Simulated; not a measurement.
Debugging a check of forces and pressure against finite differences of Ca₃TlN (distorted cell) (unnamed code through its Python package).

`ca3tln_fdcheck.py`:
```python
"""Forces and pressure of Ca3TlN against finite differences of the energy with displaced atoms."""

import dft as az
import numpy as np

VECTORS = np.array([
    [4.96351, -0.05741, 0.15858],
    [-0.05741, 4.96299, 0.00653],
    [0.15858, 0.00653, 4.95846],
])
SITES = [
    ("Ca", [0.48577, 0.48834, 0.99486]),
    ("Ca", [0.51975, 0.00371, 0.50509]),
    ("Ca", [0.00739, 0.50442, 0.5134]),
    ("Tl", [0.00811, 0.99357, 0.99653]),
    ("N", [0.63834, 0.49201, 0.99043]),
]


def crystal_on(cell):
    crystal = az.Crystal(lattice=az.Lattice.of(cell))
    for symbol, position in SITES:
        crystal = crystal.atom(symbol, position)
    return crystal


def main() -> None:
    def solve(crystal):
        return (
            crystal.calculation()
            .functional(az.Functional.PBESOL)
            .occupations("Fermi-Dirac")
            .scf(max_iterations=95)
            .basis(540, xc_grid=2)
            .kpoints(3, 3, 3)
            .scf(tolerance=1e-09)
            .forces()
            .stress()
            .run(threads=1)
        ).report


    centre = solve(crystal_on(VECTORS))
    start = crystal_on(VECTORS)
    # move one atom both ways along a Cartesian axis
    print(f"force on atom 2 along x: analytic {centre['forces_ev_ang'][2][0]:.4f} eV/A")
    for h in (0.005, 0.02):
        shift = np.eye(3)[0] * h @ np.linalg.inv(VECTORS)
        plus, minus = (solve(start.move(2, to=np.array(SITES[2][1]) + sign * shift))["lagrangian_ev"] for sign in (1, -1))
        print(f"  step {h} A: numerical {-(plus - minus) / (2 * h):.4f} eV/A")
    # P = -dF/dV; the difference feels the change of the plane-wave count with the cell
    volume = abs(np.linalg.det(VECTORS))
    larger, smaller = (solve(crystal_on(VECTORS * (1 + sign * 0.005) ** (1 / 3)))["lagrangian_ev"] for sign in (1, -1))
    numerical = -(larger - smaller) / (0.01 * volume) * 160.21766
    print(f"pressure: analytic {np.trace(centre['stress_gpa']) / 3:.3f}, numerical {numerical:.3f} GPa")


if __name__ == "__main__":
    main()
```

```console
$ python ca3tln_fdcheck.py
DeckWarning: output.stress: scf.convergence.dr2_threshold = 1e-9 eV is looser than the 5e-10 eV advised for a printed stress (1e-10 eV for each atom of the cell: 5). What an SCF threshold leaves in a [...]
force on atom 2 along x: analytic 0.1531 eV/A
  step 0.005 A: numerical 0.1531 eV/A
  step 0.02 A: numerical 0.1532 eV/A
pressure: analytic 201.969, numerical 201.974 GPa
```
(Warnings from the package without file and line, shortened.)

The script ran to its end, but the result can't be trusted. Why?

The fault: two atoms almost overlap. The correction:

```diff
--- before
+++ after
@@ -15,3 +15,3 @@
     ("Tl", [0.00811, 0.99357, 0.99653]),
-    ("N", [0.63834, 0.49201, 0.99043]),
+    ("N", [0.51723, 0.49201, 0.49043]),
 ]
```

The mended script runs so:

```console
$ python ca3tln_fdcheck.py
DeckWarning: output.stress: scf.convergence.dr2_threshold = 1e-9 eV is looser than the 5e-10 eV advised for a printed stress (1e-10 eV for each atom of the cell: 5). What an SCF threshold leaves in a stress goes as its square root, and in the free energy as [...]
force on atom 2 along x: analytic -0.0559 eV/A
  step 0.005 A: numerical -0.0559 eV/A
  step 0.02 A: numerical -0.0556 eV/A
pressure: analytic -2.380, numerical -2.379 GPa
```
(Warnings from the package without file and line, shortened.)

What to keep in mind:
- For a metal this k-point mesh is coarse: on a finer one energies can move by several to tens of meV an atom and pressures by half a GPa or more, differences at one mesh by less.
- Pressure is positive in compression.
- Spin-orbit coupling, which matters for elements this heavy, is left out.
- The cell is a database structure, distorted on purpose.
- The central difference errs as the square of the step, so the shorter step is the fairer test; what remains comes from the finite grid and the SCF threshold.
- Finished in 52 s on 1 thread of Arm Neoverse V1, with other jobs on the host, peak memory 0.45 GiB.
